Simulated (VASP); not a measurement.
# Can a plain input be trusted? Partial densities of the band edges, 9 materials

Plain means here: program defaults, k points 0.5 per Å apart. The error is the difference from a run with the tightest settings of the same material. Wanted: valence top by element within 0.01 shares; conduction bottom by element within 0.01 shares; evenness of the valence-top density within 0.02 (∫n)²/(V∫n²); evenness of the conduction-bottom density within 0.02 (∫n)²/(V∫n²).

| Material | Functional | Valence top by element: error (shares) | Conduction bottom by element: error (shares) | Evenness of the valence-top density: error ((∫n)²/(V∫n²)) | Evenness of the conduction-bottom density: error ((∫n)²/(V∫n²)) | Worst error over its tolerance |
|---|---|---|---|---|---|---|
| MgO (Fm-3m) | LDA | 0.000 | 0.000 | 0.000 | 0.002 | 0.075 |
| GaN (F-43m) | PBE | 0.001 | 0.000 | 0.001 | 0.000 | 0.05 |
| CdSe (F-43m) | PBEsol | 0.000 | 0.000 | 0.001 | 0.001 | 0.055 |
| BN (F-43m) | PBEsol | 0.002 | 0.008 | 0.003 | 0.120 | 6 |
| ZnO (P6_3mc) | PBEsol | 0.001 | 0.000 | 0.001 | 0.002 | 0.075 |
| CdTe (F-43m) | r2SCAN | 0.000 | 0.000 | 0.001 | 0.001 | 0.03 |
| GaAs (F-43m) | PBE | 0.001 | 0.001 | 0.001 | 0.001 | 0.13 |
| SiC (F-43m) | r2SCAN | 0.001 | 0.009 | 0.001 | 0.088 | 4.4 |
| CdS (P6_3mc) | PBE | 0.000 | 0.000 | 0.000 | 0.001 | 0.03 |

2 of the 9 plain inputs miss the tolerance; the largest miss is BN (F-43m), at 6 times it.

## A tuned input: BN (F-43m), partial densities of the band edges

PBEsol, partial densities of the band edges; PAW potentials N, B (PBE set).

INCAR.step1:
```
ALGO = Normal
EDIFF = 1E-6
ENCUT = 300
GGA = PS
ISMEAR = 0
ISYM = -1
KPAR = 2
LASPH = True
LCHARG = False
LREAL = False
LWAVE = True
NBANDS = 11
NELM = 120
PREC = Accurate
SIGMA = 0.02
```

INCAR.step2, as INCAR.step1 but for:
```
- KPAR = 2
- LWAVE = True
+ IBAND = 2 3 4
+ ISTART = 1
+ KPUSE = 1
+ LPARD = True
+ LWAVE = False
```

INCAR.step3, as INCAR.step2 but for:
```
- IBAND = 2 3 4
- KPUSE = 1
+ IBAND = 5
+ KPUSE = 11
```

INCAR.step4, as INCAR.step3 but for:
```
- IBAND = 5
- KPUSE = 11
+ EINT = 6.9026 7.4036
+ NBMOD = -2
```

INCAR.step5, as INCAR.step4 but for:
```
- EINT = 6.9026 7.4036
- NBMOD = -2
+ IBAND = 4 5
+ LSEPB = True
```

KPOINTS:
```
Automatic mesh
0
Gamma
  4 4 4
  0 0 0
```

POSCAR:
```
BN
1.0
    0.0000000000      1.8130010000      1.8130010000
    1.8130010000      0.0000000000      1.8130010000
    1.8130010000      1.8130010000      0.0000000000
N B
1 1
Direct
    0.2500000000      0.2500000000      0.2500000000
    0.0000000000      0.0000000000      0.0000000000
```

Commands (each step's output is kept before the next begins):
```
cat potpaw_PBE.64/N/POTCAR potpaw_PBE.64/B/POTCAR > POTCAR
cp INCAR.step1 INCAR
mpirun -np 2 vasp_std > vasp.out
cp INCAR.step2 INCAR
mpirun -np 1 vasp_std > vasp.out
mv PARCHG PARCHG.valence_top
cp INCAR.step3 INCAR
mpirun -np 1 vasp_std > vasp.out
mv PARCHG PARCHG.conduction_bottom
cp INCAR.step4 INCAR
mpirun -np 1 vasp_std > vasp.out
mv PARCHG PARCHG.top_0.5_eV_of_the_valence_band
cp INCAR.step5 INCAR
mpirun -np 1 vasp_std > vasp.out
```

Wall time of the runs: LDA relaxation (2 atoms), 4.3 min on 2 MPI ranks; PBE relaxation (3 runs, 2 to 4 atoms), 4.4 to 6.6 min each on 2 to 4 MPI ranks; PBEsol relaxation (3 runs, 2 to 4 atoms), 78 s to 7 min each on 2 to 4 MPI ranks; r2SCAN relaxation (2 runs, 2 atoms), 19 to 44 min each on 2 MPI ranks. They ran on various AMD EPYC and Intel Xeon processors. Each time covers all that its run computed. The hosts were shared with other jobs.
